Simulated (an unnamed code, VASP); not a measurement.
## Two plane-wave programs on InAs

```
In As
1.0
     4.31140    0.00000    0.00000
    -2.15570    3.73378    0.00000
     0.00000    0.00000    7.08879
In As
2 2
Cartesian
  0.0000 2.4892 0.0042
  2.1557 1.2446 3.5486
  0.0000 2.4892 2.6577
  2.1557 1.2446 6.2021
```

Measurements of this composition are mostly on another form, of space group No. 216.

Alike in both runs: task single point; functional PBE; k mesh 7 × 7 × 4; occupations gaussian, width 0.023 eV; no spin polarisation.

```csv
,VASP,unnamed code
version,VASP 6.6.1,unnamed code
potentials or method,"VASP PAW PBE potentials, release 64 (In_d, As)",unnamed-code PAW
plane-wave cutoff (eV),520,420
valence electrons in the cell,36,56
```

|  | VASP | unnamed code | unnamed code less VASP |
| --- | --- | --- | --- |
| gap on the k mesh at the Fermi level (eV) | none | none | - |
| pressure (GPa) | 2.0 | 2.0 | -0.08 |
| rms of the force components (eV/Å) | 0.006 | 0.006 | 0.0000 |

Atom by atom the forces differ by 0.000 eV/Å (rms over components). A gap of «none» marks a metal or a gap that the smearing closes. With one functional, cell and mesh, what is left measures potentials, basis and numerics. The two sets of potentials don't hold the same shells in valence.

Caveats: this crystal is a semiconductor, whose small gap the functional closes, so the metal is an error of the method.

How long it took:

- unnamed code: 4.7 s of wall time on 2 threads of an Arm Neoverse V1, started by `dft run input.yaml --threads 2 --pin off --max-ram 5632MiB --backend cpu --events-out ev --progress --plain --runs-dir out`.

Each time is that of a single run on a shared host, so it is rough. A run may also have computed things that aren't shown. The unnamed code was a development build.
